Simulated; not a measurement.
# AlBW (Cmcm): a series of runs

The runs below take AlBW through relaxation of cell and atoms, with PBE, PBEsol, LDA.

Everything below comes from runs of the program. Logs are shortened: lines on timing, memory, paths and dates and some standing lists are left out, and cuts for length are marked.

**1. Starting point**

The structure is orthorhombic, space group Cmcm (No. 63). The conventional cell has a = 3.206 Å, b = 13.917 Å, c = 3.104 Å, α = 90.00°, β = 90.00°, γ = 90.00°. Around W (site symmetry m2m) lie 6 B at 2.36 Å and 4 Al at 2.70 Å. Al (site symmetry m2m) is surrounded by 1 B at 2.30 Å and 4 Al at 2.63 Å. B (site symmetry m2m) has 2 B at 1.83 Å as nearest neighbours.

The cell comes from a database or a generator and needn't be the stable form of this composition.

**2. Relaxation of cell and atoms, PBE**

input.yaml reads:

```yaml
crystal:
  lattice:
    - [1.60298037, -6.95869978, 0.0]
    - [1.60298037, 6.95869978, 0.0]
    - [0.0, 0.0, 3.10444525]
  atoms:
    - { symbol: W, position: [0.90958175, 0.09041825, 0.25] }
    - { symbol: W, position: [0.09041825, 0.90958175, 0.75] }
    - { symbol: Al, position: [0.30013847, 0.69986153, 0.75] }
    - { symbol: Al, position: [0.69986153, 0.30013847, 0.25] }
    - { symbol: B, position: [0.46548471, 0.53451529, 0.75] }
    - { symbol: B, position: [0.53451529, 0.46548471, 0.25] }
kpoints:
  mp_grid: { grid: [7, 7, 7] }
scf:
  occupations: { method: fermi_dirac, width: 0.05 }
hamiltonian:
  xc: pbe
  pseudopotentials: { kind: all_electron, lapw: { basis_error: 0.002 } }
output:
  forces: true
  stress: true
relax:
  f_tol: 0.02
  max_steps: 60
  cell: {}
```

Potentials or basis: all-electron LAPW, scalar-relativistic.

The run is started by

```
dft run input.yaml --threads 4 --pin off --max-ram 12288MiB --backend cpu --events-out ev --progress --plain --runs-dir out
```

The log of the run:

```text
Warning: RAYON_NUM_THREADS=4 ignored (pool sized by the plan → 4); use --threads N
The last accepted step is kept in <dir> (removed where the run ends without a failure and the disk answers)
LAPW: plane waves up to 8.359 Å⁻¹, error target 2.0e-3 eV per atom; small_component_spin mean_spin; B in spheres of 0.885 Å, 5 of its electrons in bands, Dirac shells []; Al in spheres of 1.255 Å, 11 of its electrons in bands, Dirac shells []; W in spheres of 1.366 Å, 38 of its electrons in bands, Dirac shells [] (how accurate: hamiltonian.pseudopotentials.lapw.basis_error, Limitations)
Engine: dft, x86_64-unknown-linux-gnu
Pseudopotentials: kind: all_electron
Pseudopotential: W, LAPW, valence charge 38, lapw/all_electron/scalar/gaussian/W, Koelling and Harmon's equation, gaussian nucleus
Pseudopotential: Al, LAPW, valence charge 11, lapw/all_electron/scalar/gaussian/Al, Koelling and Harmon's equation, gaussian nucleus
Pseudopotential: B, LAPW, valence charge 5, lapw/all_electron/scalar/gaussian/B, Koelling and Harmon's equation, gaussian nucleus
Functional definition: PBE
  parameter kappa = 0.804
  parameter beta = 0.06672455060314922
  exchange = pbe_x(kappa = kappa, mu = beta*pi^2/3)
  correlation = pbe_c(beta = beta)
Crystal: 6 atoms, lattice volume = 69.258 Å³
Basis set: ecut = 266.19603338573 eV, 683 PW (Γ), FFT grids on a1+a2, a2, a3, exchange–correlation at level 2
Bands: 65, of which v1, the nominal top of the filled ones, is band 54 counted from 1 (53 counted from 0)
Symmetry: 8 space group operations
Space group: Cmcm (ITA 63), of the structure as read, at distance tolerance 4.1e-5 Å
k-points: 64 of 343
Non-local potential: W, projectors of the file, none
Non-local potential: Al, projectors of the file, none
Non-local potential: B, projectors of the file, none
Initial density: superposition of atomic densities (chi_scale 0.1, normalization cell, long waves kept (reshape's long-wave potential 0.48 eV rms))
Initial wavefunctions: plane waves of lowest kinetic energy (no species holds an atomic orbital)
Functional: x = pbe(κ = 0.804, μ = 0.2195149727645171), c = pbe(β = 0.06672455060314922)
iter 1 solved again at ethr=3.22e-3 eV; its pass at ethr=1.00e-1 eV (dr2=3.48e0 eV) is discarded
SCF iter   1: F=—  HF=-892975.090021 eV  |F-HF|=—  |Δ(HF+E_count)|=         —  Δρ=5.29e-2  dr2=3.49e0  ethr=3.22e-3  ⟨swp⟩=2.0  Hψ=26439  notcnv=0
preconditioner: auto → Kerker (q_TF=auto, 2.938 Å⁻¹)  [metal: Δε(μ)=0.015 eV  Ē_g=21.081 eV  σ=0.050 eV  W_gap=0.08  n_scr=32 (ndim 8)  ℏωp=32.2 eV  f_vac=0.000  D(μ)=1.27/eV (n_scr^D=4)]
SCF iter   2: F=—  HF=-892973.900599 eV  |F-HF|=—  |Δ(HF+E_count)|=    1.19e0  Δρ=2.07e-2  dr2=1.04e0  ethr=3.22e-3  ⟨swp⟩=3.0  Hψ=12641  notcnv=0
SCF iter   3: F=—  HF=-892973.755077 eV  |F-HF|=—  |Δ(HF+E_count)|=   1.46e-1  Δρ=1.56e-2  dr2=4.56e-1  ethr=9.67e-4  ⟨swp⟩=2.0  Hψ=11956  notcnv=0
SCF iter   4: F=—  HF=-892973.681668 eV  |F-HF|=—  |Δ(HF+E_count)|=         —  Δρ=6.38e-3  dr2=1.01e-1  ethr=4.22e-4  ⟨swp⟩=2.5  Hψ=12389  notcnv=0
the basis was enlarged: its passes take 644.9 KiB over the memory plan, 4 of 4 planned eigensolver slots
iter 5 solved again at ethr=8.93e-6 eV; its pass at ethr=9.39e-5 eV (dr2=9.64e-3 eV) is discarded
SCF iter   5: F=—  HF=-892973.659292 eV  |F-HF|=—  |Δ(HF+E_count)|=   2.24e-2  Δρ=2.28e-3  dr2=9.63e-3  ethr=8.93e-6  ⟨swp⟩=2.0  Hψ=20867  notcnv=0
SCF iter   6: F=—  HF=-892973.658108 eV  |F-HF|=—  |Δ(HF+E_count)|=   1.18e-3  Δρ=6.52e-4  dr2=4.09e-4  ethr=8.92e-6  ⟨swp⟩=2.6  Hψ=11842  notcnv=0
SCF iter   7: F=—  HF=-892973.658061 eV  |F-HF|=—  |Δ(HF+E_count)|=   4.71e-5  Δρ=2.29e-4  dr2=6.22e-5  ethr=3.79e-7  ⟨swp⟩=2.0  Hψ=11806  notcnv=0
SCF iter   8: F=—  HF=-892973.658050 eV  |F-HF|=—  |Δ(HF+E_count)|=   1.10e-5  Δρ=5.58e-5  dr2=2.54e-6  ethr=5.76e-8  ⟨swp⟩=2.0  Hψ=11806  notcnv=0
SCF iter   9: F=—  HF=-892973.658050 eV  |F-HF|=—  |Δ(HF+E_count)|=   3.95e-7  Δρ=2.42e-5  dr2=8.93e-7  ethr=2.35e-9  ⟨swp⟩=2.2  Hψ=11819  notcnv=0
SCF iter  10: F=-892973.658049 eV  HF=-892973.658049 eV  |F-HF|=7.90e-8  |Δ(HF+E_count)|=   1.31e-7  Δρ=6.26e-6  dr2=7.26e-8  ethr=8.27e-10  ⟨swp⟩=2.0  Hψ=11806  notcnv=0
SCF 1 converged in 10 iterations: F = -892973.658049 eV  dr2 = 7.26e-8
relax step   1: F+E_penalty+E_count = -892973.65804942 eV  Δ(F+E_penalty+E_count) = +0.000e0 eV  max|allowed force component| = 1.055e-1 eV/Å  Δτ_max = 0.0000 Å  P = +3.663 GPa  Ω = 69.258 Å³  (10 SCF iters, accepted)
Crystal: 6 atoms, lattice volume = 70.664 Å³
Basis set: ecut = 262.6542124369522 eV, 683 PW (Γ), FFT grids on a1+a2, a2, a3, exchange–correlation at level 2
Initial density: handed on by an earlier stage of this run
Initial wavefunctions: those handed on with the density
iter 1 solved again at ethr=5.26e-7 eV; its pass at ethr=1.00e-1 eV (dr2=5.68e-4 eV) is discarded
SCF iter   1: F=—  HF=-892973.669749 eV  |F-HF|=—  |Δ(HF+E_count)|=         —  Δρ=8.36e-4  dr2=6.03e-4  ethr=5.26e-7  ⟨swp⟩=4.0  Hψ=23086  notcnv=0
[... 8 lines left out ...]
SCF 2 converged in 7 iterations: F = -892973.669515 eV  dr2 = 4.80e-8
relax step   2: F+E_penalty+E_count = -892973.66951518 eV  Δ(F+E_penalty+E_count) = -1.147e-2 eV  max|allowed force component| = 4.784e-2 eV/Å  Δτ_max = 0.0047 Å  P = -1.221 GPa  Ω = 70.664 Å³  (7 SCF iters, accepted)
Crystal: 6 atoms, lattice volume = 70.313 Å³
Basis set: ecut = 263.5259493200461 eV, 683 PW (Γ), FFT grids on a1+a2, a2, a3, exchange–correlation at level 2
iter 1 solved again at ethr=1.89e-7 eV; its pass at ethr=1.00e-1 eV (dr2=2.04e-4 eV) is discarded
SCF iter   1: F=—  HF=-892973.671026 eV  |F-HF|=—  |Δ(HF+E_count)|=         —  Δρ=3.02e-4  dr2=2.59e-4  ethr=1.89e-7  ⟨swp⟩=4.2  Hψ=22472  notcnv=0
preconditioner: auto → Kerker (q_TF=auto, 2.931 Å⁻¹)  [metal: Δε(μ)=0.030 eV  Ē_g=21.744 eV  σ=0.050 eV  W_gap=0.15  n_scr=32 (ndim 8)  ℏωp=31.9 eV  f_vac=0.000  D(μ)=1.35/eV (n_scr^D=4)]
[... 19 lines left out ...]
SCF 4 converged in 6 iterations: F = -892973.671077 eV  dr2 = 4.89e-8
relax step   4: F+E_penalty+E_count = -892973.67107658 eV  Δ(F+E_penalty+E_count) = -1.063e-4 eV  max|allowed force component| = 2.987e-3 eV/Å  Δτ_max = 0.0022 Å  P = +0.004 GPa  Ω = 70.301 Å³  (6 SCF iters, accepted)
Basis set: ecut = 263.5558553885641 eV, 683 PW (Γ), FFT grids on a1+a2, a2, a3, exchange–correlation at level 2
iter 1 solved again at ethr=1.63e-8 eV; its pass at ethr=1.00e-1 eV (dr2=1.76e-5 eV) is discarded
SCF iter   1: F=—  HF=-892973.671090 eV  |F-HF|=—  |Δ(HF+E_count)|=         —  Δρ=8.74e-5  dr2=2.36e-5  ethr=1.63e-8  ⟨swp⟩=4.5  Hψ=22109  notcnv=0
preconditioner: auto → Kerker (q_TF=auto, 2.931 Å⁻¹)  [metal: Δε(μ)=0.034 eV  Ē_g=21.747 eV  σ=0.050 eV  W_gap=0.16  n_scr=32 (ndim 8)  ℏωp=31.9 eV  f_vac=0.000  D(μ)=1.35/eV (n_scr^D=4)]
SCF iter   2: F=—  HF=-892973.671087 eV  |F-HF|=—  |Δ(HF+E_count)|=   2.40e-6  Δρ=5.90e-5  dr2=1.15e-5  ethr=1.63e-8  ⟨swp⟩=2.0  Hψ=11828  notcnv=0
SCF iter   3: F=—  HF=-892973.671085 eV  |F-HF|=—  |Δ(HF+E_count)|=   1.98e-6  Δρ=1.80e-5  dr2=1.53e-6  ethr=1.06e-8  ⟨swp⟩=2.0  Hψ=11828  notcnv=0
iter 4 solved again at ethr=9.44e-11 eV; its pass at ethr=1.42e-9 eV (dr2=1.02e-7 eV) is discarded
SCF iter   4: F=—  HF=-892973.671085 eV  |F-HF|=—  |Δ(HF+E_count)|=   1.42e-7  Δρ=9.93e-6  dr2=1.02e-7  ethr=9.44e-11  ⟨swp⟩=2.0  Hψ=20313  notcnv=0
SCF iter   5: F=-892973.671085 eV  HF=-892973.671085 eV  |F-HF|=1.12e-8  |Δ(HF+E_count)|=   1.35e-7  Δρ=3.15e-6  dr2=8.34e-9  ethr=9.44e-11  ⟨swp⟩=3.0  Hψ=12060  notcnv=0
SCF 5 converged in 5 iterations: F = -892973.671085 eV  dr2 = 8.34e-9
relax step   5: F+E_penalty+E_count = -892973.67108505 eV  Δ(F+E_penalty+E_count) = -8.464e-6 eV  max|allowed force component| = 3.758e-3 eV/Å  Δτ_max = 0.0004 Å  P = -0.002 GPa  Ω = 70.301 Å³  (5 SCF iters, accepted)
Basis set: ecut = 263.5558553885641 eV, 679 PW (Γ), FFT grids on a1+a2, a2, a3, exchange–correlation at level 2
iter 1 solved again at ethr=4.30e-11 eV; its pass at ethr=1.00e-1 eV (dr2=4.65e-8 eV) is discarded
SCF iter   1: F=—  HF=-892973.671080 eV  |F-HF|=—  |Δ(HF+E_count)|=         —  Δρ=3.31e-6  dr2=8.74e-9  ethr=4.30e-11  ⟨swp⟩=6.5  Hψ=29308  notcnv=0  reapply=31
preconditioner: auto → Kerker (q_TF=auto, 2.931 Å⁻¹)  [metal: Δε(μ)=0.034 eV  Ē_g=21.747 eV  σ=0.050 eV  W_gap=0.17  n_scr=32 (ndim 8)  ℏωp=31.9 eV  f_vac=0.000  D(μ)=1.36/eV (n_scr^D=4)]
SCF iter   2: F=-892973.671080 eV  HF=-892973.671080 eV  |F-HF|=1.63e-9  |Δ(HF+E_count)|=   6.94e-8  Δρ=2.17e-6  dr2=3.43e-9  ethr=8.89e-12 (applied; sched 8.09e-12)  ⟨swp⟩=2.0  Hψ=11828  notcnv=0
SCF 6 converged in 2 iterations: F = -892973.671080 eV  dr2 = 3.43e-9
relax step   6: F+E_penalty+E_count = -892973.67108046 eV  Δ(F+E_penalty+E_count) = +4.589e-6 eV  max|allowed force component| = 3.746e-3 eV/Å  Δτ_max = 0.0000 Å  P = -0.002 GPa  Ω = 70.301 Å³  stress off target by 2.81e-2 GPa  SCF on the basis re-selected at this cell (its energy is not comparable with the rows above)  (2 SCF iters)
basis re-selected at this cell: Δ(F+E_penalty+E_count) = +4.589e-6 eV, ΔP = +0.000 GPa vs the last step (what re-selecting the basis moved, after the strain that the cell walked since its last selection, with what the two solves' SCF thresholds leave and, on support functions, any second-order correction that the steps lacked; it is no measure of the basis error at this ecutwfc). This SCF's stress stands 2.81e-2 GPa from its target on what of the cell is left free (relax.cell.stress_tol is 5.00e-2 GPa) and its largest allowed force component is 3.75e-3 eV/Å (relax.f_tol is 2.00e-2 eV/Å): within both
SCF converged after 2 iterations
Free energy (F): -892973.671080 eV
Harris-Foulkes:  -892973.671080 eV  (|F-HF|=1.63e-9)
Internal energy: -892973.659905 eV  (E = F + TS)
E sigma→0 (E₀):  -892973.665493 eV
Entropy (-TS):   -0.011175 eV (-1.863 meV/atom)
Fermi energy:    20.505146 eV
--- Per-component energies (eV) ---
  E_band       = -6027.968218
  E_kinetic    = 998354.132982
  E_xc         = -18907.980727
  E_electrostatic = -1872419.812160  (all electrons and nuclei)
  E_smearing   = -0.011175  (= −TS)
  E_closure    = 0.000000  (closes the sum)
  E_atoms      = -892928.117216  (free atoms, spherical and without spin; not in F)
  Σ components = -892973.671080   (vs F -892973.671080, Δ=0.00e0)
  Basis errors (estimates in eV, not in F): energy 5.5e-4 per atom: plane waves 4.7e-4 (2.5e-4 summed), levels above the bands 1.9e-56, relativity 4.5e-8, radial functions 7.5e-5, core shells 2.2e-6; eigenvalues (radial functions only) 2.2e-6; not estimated: angular momenta, meshes, grids; target (lapw.basis_error) 2.0e-3; muffin-tin radii B 0.890 Å, Al 1.261 Å, W 1.373 Å
--- Forces (eV/Å), atoms counted from 1 ---
  atom   1  W      0.00000000    -0.00168758     0.00000000
  atom   2  W      0.00000000     0.00168758     0.00000000
  atom   3  Al     0.00000000     0.00084036     0.00000000
  atom   4  Al     0.00000000    -0.00084036     0.00000000
  atom   5  B      0.00000000     0.00374646     0.00000000
  atom   6  B      0.00000000    -0.00374646     0.00000000
  max |Σ_I F_I| component: 0.00e0 eV/Å
--- Stress (GPa, compression-positive) ---
        0.002854       0.000000       0.000000
        0.000000       0.018425       0.000000
        0.000000       0.000000      -0.028088
  P = ⅓ Tr σ = -0.0023 GPa (-0.023 kbar)
--- Relaxed structure (5 steps of the walk, 5 accepted, 1 SCFs on fresh bases) ---
  F+E_penalty+E_count = -892973.67108046 eV   max|allowed force component| = 3.746e-3 eV/Å   (the final SCF, on the basis selected at the relaxed cell)
  cell:  # Å, volume = 70.3014 Å³
    - [1.6105095551153141, -7.011325491216853, 0.0]
    - [1.6105095551153141, 7.011325491216853, 0.0]
    - [0.0, 0.0, 3.1129363430714743]
  atoms:
    - { symbol: W, position: [0.909573284121785, 0.09042671587821494, 0.24999999999999997] }
    - { symbol: W, position: [0.09042671587821494, 0.909573284121785, 0.75] }
    - { symbol: Al, position: [0.3000825877185115, 0.6999174122814884, 0.75] }
    - { symbol: Al, position: [0.6999174122814884, 0.3000825877185115, 0.24999999999999997] }
    - { symbol: B, position: [0.4660244698965125, 0.5339755301034874, 0.75] }
    - { symbol: B, position: [0.5339755301034874, 0.4660244698965125, 0.24999999999999997] }
```

It took 2.8 min on 4 threads of Intel Xeon at 2.50GHz (Skylake/Cascade Lake), shared host; peak memory 0.94 GiB.

Results:

| Property | Result |
| --- | --- |
| Free energy | -892973.6711 eV |
| Relaxed volume | 11.72 Å³/atom |
| Relaxed cell | a = 7.194 Å, b = 7.194 Å, c = 3.113 Å, α = 90.00°, β = 90.00°, γ = 154.13° |
| Space group after relaxing (to 0.05 Å) | Cmcm (No. 63) |
| Energy gained by relaxing | 2.2 meV/atom |
| Ionic steps | 6 |
| Pressure after relaxing | 0.0 GPa |
| Largest force after relaxing | 0.004 eV/Å |

Forces in eV/Å, atoms in the order of the input:
```
W    0.000 -0.002  0.000
W    0.000  0.002  0.000
Al   0.000  0.001  0.000
Al   0.000 -0.001  0.000
B    0.000  0.004  0.000
B    0.000 -0.004  0.000
```

Step by step:
| step | energy change (eV) | largest force (eV/Å) | volume (Å³) |
| --- | --- | --- | --- |
| 1 | 0.0000 | 0.1055 | 69.26 |
| 2 | -0.0115 | 0.0478 | 70.66 |
| 3 | -0.0129 | 0.0354 | 70.31 |
| 4 | -0.0130 | 0.0030 | 70.30 |
| 5 | -0.0130 | 0.0038 | 70.30 |
| 6 | -0.0130 | 0.0037 | 70.30 |

Final structure:
```
CELL_PARAMETERS angstrom
1.61051 -7.01133 0.00000
1.61051 7.01133 0.00000
0.00000 0.00000 3.11294
ATOMIC_POSITIONS crystal
W 0.90957 0.09043 0.25000
W 0.09043 0.90957 0.75000
Al 0.30008 0.69992 0.75000
Al 0.69992 0.30008 0.25000
B 0.46602 0.53398 0.75000
B 0.53398 0.46602 0.25000
```

Caveat: the k mesh is thin for a metal, which can move the energy by tens of meV per atom. Spin-orbit coupling is left out, which matters for the levels of W.

(Part 1 of 2 ends here.)
